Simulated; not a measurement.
# HgI: stress in a strained cell

Aim: deform HgI (equal xx and yy strain of +1 %) and compute stress, forces and field gradients with LAPW, PAW and all-electron datasets made for the crystal.

Computed with an electronic-structure code (DFT LDA, scalar-relativistic, unless a step's input says otherwise).

### Step 1. The structure to begin with

It takes space group I4/mmm (No. 139, tetragonal). The conventional cell has a = 4.920 Å, b = 4.920 Å, c = 11.610 Å, α = 90.00°, β = 90.00°, γ = 90.00°. Around Hg (site symmetry 4mm) lie 1 I at 2.68 Å and 1 Hg at 2.69 Å. I (site symmetry 4mm) is surrounded by 1 Hg at 2.68 Å.

Coordinates:

```
Hg I
1.0
    -2.46000    2.46000    5.80500
     2.46000   -2.46000    5.80500
     2.46000    2.46000   -5.80500
Hg I
2 2
Direct
  0.11600 0.11600 0.00000
  0.88400 0.88400 0.00000
  0.34700 0.34700 0.00000
  0.65300 0.65300 0.00000
```

Atoms are numbered in the order of the input: Hg1, Hg2, I3, I4.

### Step 2. The deformed structure

Space group I4/mmm before, I4/mmm after.

### Step 3. LAPW, all electrons

The input, input.yaml:

```yaml
crystal:
  lattice:
    - [-2.4846, 2.4846, 5.805]
    - [2.4846, -2.4846, 5.805]
    - [2.4846, 2.4846, -5.805]
  atoms:
    - { symbol: Hg, position: [0.116, 0.116, 0.0] }
    - { symbol: Hg, position: [0.884, 0.884, 0.0] }
    - { symbol: I, position: [0.347, 0.347, 0.0] }
    - { symbol: I, position: [0.653, 0.653, 0.0] }
kpoints:
  mp_grid: { grid: [8, 8, 8] }
  band_path:
    path:
      - [0.0, 0.0, 0.0]
      - [0.0, 0.0, 0.5]
      - [0.25, 0.25, 0.25]
      - [0.0, 0.5, 0.0]
      - [0.0, 0.0, 0.0]
      - [0.5, 0.5, -0.5]
      - [0.2957982119, 0.7042017881, -0.2957982119]
      - [-0.2957982119, 0.2957982119, 0.2957982119]
      - [0.0, 0.0, 0.0]
    npoints: 5
scf:
  occupations: { method: fermi_dirac, width: 0.02 }
hamiltonian:
  xc: lda
  pseudopotentials: { kind: all_electron, lapw: { basis_error: 0.0005 } }
output:
  forces: true
  stress: true
  eigenvalues: true
```

Command:

```sh
dft run input.yaml --threads 1 --pin off --max-ram 4096MiB --backend cpu --events-out ev --progress --plain --runs-dir out
```

Output, shortened:

```text
LAPW: plane waves up to 9.059 Å⁻¹, error target 5.0e-4 eV per atom; small_component_spin mean_spin; I in spheres of 1.335 Å, 25 of its electrons in bands, Dirac shells []; Hg in spheres of 1.347 Å, 44 of its electrons in bands, Dirac shells []
[...]
Pseudopotentials: kind: all_electron
Pseudopotential: Hg, LAPW, valence charge 44, Koelling and Harmon's equation, gaussian nucleus
Pseudopotential: I, LAPW, valence charge 25, Koelling and Harmon's equation, gaussian nucleus
Functional definition: SPW92
[...]
Crystal: 4 atoms, lattice volume = 143.343 Å³
Basis set: ecut = 312.64374159479024 eV, 1785 PW (Γ), FFT grids on a1+a3, a2+a3, a3, exchange–correlation at level 2
Bands: 83, of which v1, the nominal top of the filled ones, is band 69 counted from 1 (68 counted from 0)
Symmetry: 16 space group operations
Space group: I4/mmm (ITA 139), of the structure as read, at distance tolerance 5.2e-5 Å
k-points: 59 of 512
[...]
SCF iter   1: F=—  HF=-1454049.218650 eV  |F-HF|=—  |Δ(HF+E_count)|=         —  Δρ=1.60e-2  dr2=9.04e-1  ethr=6.54e-4  ⟨swp⟩=2.8  Hψ=30177  notcnv=0
[...]
the basis was enlarged: its passes take 571.4 KiB over the memory plan, 1 of 1 planned eigensolver slots
[...]
SCF iter   9: F=-1454048.772830 eV  HF=-1454048.772830 eV  |F-HF|=3.03e-9  |Δ(HF+E_count)|=   1.52e-7  Δρ=3.52e-6  dr2=2.38e-8  ethr=3.82e-10  ⟨swp⟩=2.9  Hψ=14190  notcnv=0
[...]
NSCF: frozen V_eff on 41 k-points
SCF converged after 9 iterations
Free energy (F): -1454048.772830 eV
[...]
E sigma→0 (E₀):  -1454048.772830 eV
Fermi energy:    9.257593 eV
[...]
--- Forces (eV/Å), atoms counted from 1 ---
  atom   1  Hg    -0.00000000    -0.00000000    -0.87348186
  atom   2  Hg    -0.00000000     0.00000000     0.87348186
  atom   3  I      0.00000000     0.00000000     0.25025280
  atom   4  I      0.00000000    -0.00000000    -0.25025280
[...]
--- Stress (GPa, compression-positive) ---
       -1.556819       0.000000       0.000000
        0.000000      -1.556819       0.000000
        0.000000       0.000000      -2.033300
  P = ⅓ Tr σ = -1.7156 GPa (-17.156 kbar)
--- Band table (eV; the first three rows and the last of 59) ---
[...]
```

Wall time 1.9 min (1 thread of Intel Xeon 6975P-C (Granite Rapids), shared host); peak memory 1.2 GiB.

Result: pressure -1.72 GPa; gap 1.48 eV; largest force 0.873 eV/Å.

### Step 4. PAW with frozen cores

The input, input.yaml:

```yaml
crystal:
  lattice:
    - [-2.4846, 2.4846, 5.805]
    - [2.4846, -2.4846, 5.805]
    - [2.4846, 2.4846, -5.805]
  atoms:
    - { symbol: Hg, position: [0.116, 0.116, 0.0] }
    - { symbol: Hg, position: [0.884, 0.884, 0.0] }
    - { symbol: I, position: [0.347, 0.347, 0.0] }
    - { symbol: I, position: [0.653, 0.653, 0.0] }
kpoints:
  mp_grid: { grid: [8, 8, 8] }
scf:
  occupations: { method: fermi_dirac, width: 0.02 }
hamiltonian:
  xc: lda
  pseudopotentials: { kind: paw }
output:
  forces: true
  stress: true
  eigenvalues: true
  efg: { contact_densities: true }
  write_density: true
  write_potential: true
  elf: true
  volumetric_format: npy
```

Command:

```sh
dft run input.yaml --threads 1 --pin off --max-ram 4096MiB --backend cpu --events-out ev --progress --plain --runs-dir out
```

Output:

```text
I, Hg: output.efg is read without spin–orbit coupling, which moves field gradients at and beside such atoms by some per cent and up to a factor of two; PAW files take it under magnetization.noncollinear and magnetization.spin_orbit
Engine: dft
Pseudopotentials: kind: paw
Pseudopotential: Hg, paw, valence charge 20, recommended cutoff 420 eV (normal)
Pseudopotential: I, paw, valence charge 17, recommended cutoff 420 eV (normal)
[... 1 set-up line as earlier in the session ...]
  exchange = slater_x
  correlation = pw_c
Crystal: 4 atoms, lattice volume = 143.343 Å³
Basis set: ecut = 420 eV, 2807 PW (Γ)
Bands: 45, of which v1, the nominal top of the filled ones, is band 37 counted from 1 (36 counted from 0)
[... 2 set-up lines as earlier in the session ...]
k-points: 59 of 512
Non-local potential: Hg, projectors of the file, l = 0: 3, l = 1: 2, l = 2: 2, l = 3: 1
Non-local potential: I, projectors of the file, l = 0: 2, l = 1: 2, l = 2: 2, l = 3: 2
PAW form: soft (Blöchl's): semilocal exchange-correlation on the pseudo side does not see the compensation charge
PAW frozen core: Hg, regenerated for the run's functional, and the local potential with it (the file was generated under x = pbe(κ = 0.804, μ = 0.2195149727645171), c = pbe(β = 0.06672455060314922))
PAW frozen core: I, regenerated for the run's functional, and the local potential with it (the file was generated under x = pbe(κ = 0.804, μ = 0.2195149727645171), c = pbe(β = 0.06672455060314922))
PAW one-centre angular grid: Hg, 590 points (default); XC on 64 Gauss nodes
PAW one-centre angular grid: I, 590 points (default); XC on 64 Gauss nodes
Initial density: superposition of atomic densities (neutral atoms: chi_scale 0, normalization atom), corrected by the library's trained network
Initial wavefunctions: pseudopotential atomic-orbital guess
Functional: x = slater, c = lda
SCF iter   1: F=—  HF=-41757.312948 eV  |F-HF|=—  |Δ(HF+E_count)|=         —  Δρ=4.09e-3  dr2=1.38e-2  ethr=1.77e-3  ⟨swp⟩=8.5  Hψ=11929  notcnv=0  defer=2
preconditioner: auto → Resta (q_TF=auto, 2.444 Å⁻¹)  ε∞=4.3  [insulator: Δε(μ)=1.571 eV  Ē_g=10.543 eV  σ=0.020 eV  W_gap=1.00  n_scr=32 (ndim 8)  ℏωp=19.1 eV  f_vac=0.130  D(μ)=0.00/eV (n_scr^D=0)  ε∞_Penn≈4.3]
SCF iter   2: F=—  HF=-41757.310251 eV  |F-HF|=—  |Δ(HF+E_count)|=   2.70e-3  Δρ=2.07e-3  dr2=3.97e-3  ethr=1.86e-5  ⟨swp⟩=2.3  Hψ=4612  notcnv=0  defer=119
SCF iter   3: F=—  HF=-41757.309351 eV  |F-HF|=—  |Δ(HF+E_count)|=   9.00e-4  Δρ=4.86e-4  dr2=2.90e-4  ethr=5.36e-6  ⟨swp⟩=2.4  Hψ=3501  notcnv=0  defer=119
SCF iter   4: F=—  HF=-41757.309353 eV  |F-HF|=—  |Δ(HF+E_count)|=   2.04e-6  Δρ=1.28e-4  dr2=2.67e-5  ethr=3.91e-7  ⟨swp⟩=2.5  Hψ=4111  notcnv=0  defer=119
SCF iter   5: F=—  HF=-41757.309248 eV  |F-HF|=—  |Δ(HF+E_count)|=   1.04e-4  Δρ=3.99e-5  dr2=3.20e-6  ethr=3.60e-8  ⟨swp⟩=2.8  Hψ=4301  notcnv=0  defer=119
SCF iter   6: F=—  HF=-41757.309250 eV  |F-HF|=—  |Δ(HF+E_count)|=   1.29e-6  Δρ=1.02e-5  dr2=2.34e-7  ethr=4.32e-9  ⟨swp⟩=3.0  Hψ=4554  notcnv=0  defer=119
SCF iter   7: F=-41757.309250 eV  HF=-41757.309250 eV  |F-HF|=3.89e-9  |Δ(HF+E_count)|=   1.55e-7  Δρ=2.46e-6  dr2=1.08e-8  ethr=1.35e-10  ⟨swp⟩=15.3  Hψ=17725  notcnv=0
SCF 1 converged in 7 iterations: F = -41757.309250 eV  dr2 = 1.08e-8
SCF converged after 7 iterations
Free energy (F): -41757.309250 eV
Harris-Foulkes:  -41757.309250 eV  (|F-HF|=3.89e-9)
Internal energy: -41757.309250 eV  (E = F + TS)
E sigma→0 (E₀):  -41757.309250 eV
Fermi energy:    7.319006 eV
--- Per-component energies (eV) ---
  E_band       = -1781.360840
  E_kinetic    = 1586.714221
  E_local      = -10613.473707  (includes V_loc(G=0)·N_el)
  E_nonlocal   = -10.535124
  E_hartree    = 4884.623171
  E_xc         = -690.837165
  E_vxc        = -779.078725  (∫ρ·V_xc dr)
  E_paw        = -28629.931465  (= ΣΔE_a)
  E_vpaw       = -1734.239536  (= ΣTr[D̂ρ^β])
  E_aug_tail   = 0.001827  (compensation charges beyond the density's cutoff)
  E_ewald      = -8286.585624
  E_core_change = 2.714616  (= ΣΔE_core)
  E_smearing   = -0.000000  (= −TS)
  E_closure    = -0.000000  (closes the sum)
  Σ components = -41757.309250   (vs F -41757.309250, Δ=0.00e0)
--- Forces (eV/Å), atoms counted from 1 ---
  atom   1  Hg     0.00000000    -0.00000000    -0.87317367
  atom   2  Hg    -0.00000000    -0.00000000     0.87317367
  atom   3  I      0.00000000     0.00000000     0.25048402
  atom   4  I     -0.00000000     0.00000000    -0.25048402
  max |Σ_I F_I| component: 2.22e-16 eV/Å
--- Stress (GPa, compression-positive) ---
       -1.563729       0.000000      -0.000000
        0.000000      -1.563729      -0.000000
        0.000000      -0.000000      -2.034064
  P = ⅓ Tr σ = -1.7205 GPa (-17.205 kbar)
--- PAW observables at the nuclei: V_zz in 10²¹ V/m², potentials from the cell's mean, atoms counted from 1 ---
  atom   1  Hg V_zz =   -43.168582   η = 0.0000   by run symmetry: allowed
            electrostatic potential = -16787.815076 V   contact ρ = 14075554.461737 e/Å³
  atom   2  Hg V_zz =   -43.168582   η = 0.0000   by run symmetry: allowed
            electrostatic potential = -16787.815076 V   contact ρ = 14075554.461737 e/Å³
  atom   3  I  V_zz =   +50.703120   η = 0.0000   by run symmetry: allowed
            electrostatic potential = -8888.761829 V   contact ρ = 1597669.115589 e/Å³
  atom   4  I  V_zz =   +50.703120   η = 0.0000   by run symmetry: allowed
            electrostatic potential = -8888.761829 V   contact ρ = 1597669.115589 e/Å³
--- Band table (eV; the first three rows and the last of 59) ---
  k-point 0: bands = ["-107.2970", "-107.2932", "-55.7293", "-55.6395", "-55.5493", "-55.5493", "-55.5417", "-55.5417", "-37.5146", "-37.5109", "-37.4623", "-37.4623", "-37.4619", "-37.4619", "-37.3300", "-37.3294", "-37.3293", "-37.3292", "-5.7675", "-4.9429", "-0.4042", "0.5677", "0.5677", "1.0805", "1.0993", "1.2169", "1.2302", "1.2302", "1.2646", "1.5507", "3.2575", "3.6140", "3.8311", "5.0850", "5.0850", "5.6514", "5.6514", "9.6914", "11.3622", "11.3622", "12.3172", "13.1290", "13.2427", "14.7866", "14.7866"]
  k-point 1: bands = ["-107.2970", "-107.2932", "-55.7293", "-55.6395", "-55.5493", "-55.5493", "-55.5417", "-55.5417", "-37.5146", "-37.5109", "-37.4623", "-37.4623", "-37.4618", "-37.4618", "-37.3299", "-37.3295", "-37.3293", "-37.3292", "-5.7171", "-4.9648", "-0.3996", "0.5430", "0.5656", "1.0588", "1.1081", "1.1856", "1.1895", "1.2565", "1.3079", "1.5178", "2.9904", "3.4481", "3.8927", "4.9681", "5.5810", "5.6093", "6.0641", "9.7004", "10.4078", "11.0697", "12.5824", "13.2675", "13.5024", "14.0140", "15.0906"]
  k-point 2: bands = ["-107.2970", "-107.2932", "-55.7293", "-55.6395", "-55.5493", "-55.5493", "-55.5417", "-55.5417", "-37.5147", "-37.5109", "-37.4625", "-37.4623", "-37.4619", "-37.4616", "-37.3299", "-37.3296", "-37.3293", "-37.3292", "-5.5968", "-5.0239", "-0.3921", "0.4889", "0.5610", "1.0421", "1.1321", "1.1586", "1.1637", "1.2823", "1.3542", "1.4739", "2.6682", "3.3958", "4.1409", "4.7020", "5.3928", "5.8521", "6.3104", "9.7652", "10.4333", "10.8238", "12.0062", "12.7359", "13.2603", "14.4454", "15.5929"]
  k-point 58: bands = ["-107.2970", "-107.2932", "-55.7292", "-55.6396", "-55.5493", "-55.5493", "-55.5417", "-55.5417", "-37.5148", "-37.5108", "-37.4627", "-37.4627", "-37.4614", "-37.4614", "-37.3299", "-37.3295", "-37.3294", "-37.3292", "-5.4545", "-5.2775", "-0.4246", "0.4850", "0.4850", "1.0599", "1.1137", "1.1202", "1.2238", "1.2568", "1.4003", "1.4003", "2.4868", "4.2364", "4.5339", "4.5339", "5.7125", "6.0993", "6.0993", "8.9941", "11.1277", "11.7754", "12.9520", "12.9520", "13.6165", "13.6165", "14.3712"]
```

Run time: 13 s. Hardware: 1 thread of Intel Xeon 6975P-C (Granite Rapids), shared host; peak memory 0.65 GiB.

Result: pressure -1.72 GPa; gap on the k mesh 1.57 eV; largest force 0.873 eV/Å; Vzz Hg1 -43.2 (η = 0.00), I3 50.7 (η = 0.00) (10²¹ V/m²).

The fields are shown in the conventional cell of this run's space group, carried over from its grid by interpolation.

Density in a lattice plane of the grid's cell (edges 4.97 and 11.61 Å, at 0.000 of the third edge), which holds Hg and I.

Values in e/Å³, 12 rows by 6 columns:
```
11.18  1.27  0.05  0.01  0.05  1.27
 6.18  0.74  0.04  0.02  0.04  0.73
 0.62  0.25  0.04  0.01  0.04  0.25
17.12  1.01  0.09  0.02  0.09  1.01
 1.17  0.42  0.05  0.01  0.05  0.42
 0.10  0.06  0.01  0.01  0.01  0.06
 1.17  0.42  0.05  0.01  0.05  0.42
17.12  1.01  0.09  0.02  0.09  1.01
 0.62  0.25  0.04  0.01  0.04  0.25
 6.18  0.73  0.04  0.02  0.04  0.74
11.18  1.27  0.05  0.01  0.05  1.27
 0.44  0.18  0.03  0.01  0.03  0.18
```
Columns run along the first of these edges and rows up along the second, over one cell in 6 and 12 even steps from the bottom left corner. Atoms in the plane (fractional): Hg at (0.00, 0.12), Hg at (0.00, 0.88), I at (0.00, 0.35), I at (0.00, 0.65).

ELF in the same plane.

Values, 12 rows by 6 columns:
```
0.61 0.41 0.12 0.01 0.12 0.41
0.50 0.35 0.08 0.02 0.08 0.35
0.57 0.53 0.10 0.01 0.10 0.52
0.46 0.64 0.56 0.02 0.56 0.64
0.61 0.71 0.34 0.01 0.34 0.71
0.11 0.07 0.02 0.00 0.02 0.07
0.61 0.71 0.34 0.01 0.34 0.71
0.46 0.64 0.56 0.02 0.56 0.64
0.57 0.52 0.10 0.01 0.10 0.53
0.50 0.35 0.08 0.02 0.08 0.35
0.61 0.41 0.12 0.01 0.12 0.41
0.35 0.32 0.08 0.00 0.08 0.32
```
Columns run along the first of these edges and rows up along the second, over one cell in 6 and 12 even steps from the bottom left corner. Atoms in the plane (fractional): Hg at (0.00, 0.12), Hg at (0.00, 0.88), I at (0.00, 0.35), I at (0.00, 0.65).

Both are smooth fields of the valence electrons: close to the nuclei they are not physical.

The highest ELF values outside the cores: 0.79 beside I, off the lines to its neighbours, 1.3 Å from I.

(Part 1 of 2 ends here.)
